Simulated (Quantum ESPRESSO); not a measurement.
Ga in Quantum ESPRESSO: the effect of smearing width

Ga, a slab with vacuum:

```
Ga
1.0
     2.76600    0.00000    0.00000
     0.11745    3.32993    0.00000
     0.00000    0.00000   24.96961
Ga
6
Direct
  0.50000 0.25000 0.30037
  0.00000 0.75000 0.37712
  0.00000 0.25000 0.46162
  0.50000 0.75000 0.53838
  0.50000 0.25000 0.62288
  0.00000 0.75000 0.69963
```

The slab is cut from a database's or a generator's crystal, which needn't be the stable form of the element.

Alike in all runs:

```yaml
Program: Quantum ESPRESSO 7.5
Task: work function
Functional: PBE
Potentials_or_basis: PseudoDojo 0.4.1 SR PBE standard
Cutoff: 1088 eV
Density_cutoff: 4354 eV
k_mesh: 5 × 4 × 1
Spin: no spin polarisation
```

```csv
smearing width,occupations,largest force (eV/Å),work function (eV)
0.01,"cold, width 0.01 eV",0.34,4.31
0.025,"cold, width 0.025 eV",0.34,4.31
0.05,"cold, width 0.05 eV",0.35,4.30
0.1,"cold, width 0.1 eV",?,?
0.2,"cold, width 0.2 eV",0.35,4.29
```

Task: What does the run with smearing width 0.1 give?

Result: Largest force 0.37 eV/Å; work function 4.28 eV.

Worked out: A straight line through the other rows of the largest force, of slope 0.0469 eV/Å per unit of smearing width, gives 0.35 eV/Å, against the run's 0.37. A straight line through the other rows of the work function, of slope -0.103 eV per unit of smearing width, gives 4.30 eV, against the run's 4.28.

Caveats: all runs use coarse meshes.

Cost: 5 timed runs behind this took 2.6 to 2.9 min of wall time each (median 2.7 min), on 2 MPI ranks of Arm Neoverse V1. The hosts were shared, so the times are rough.
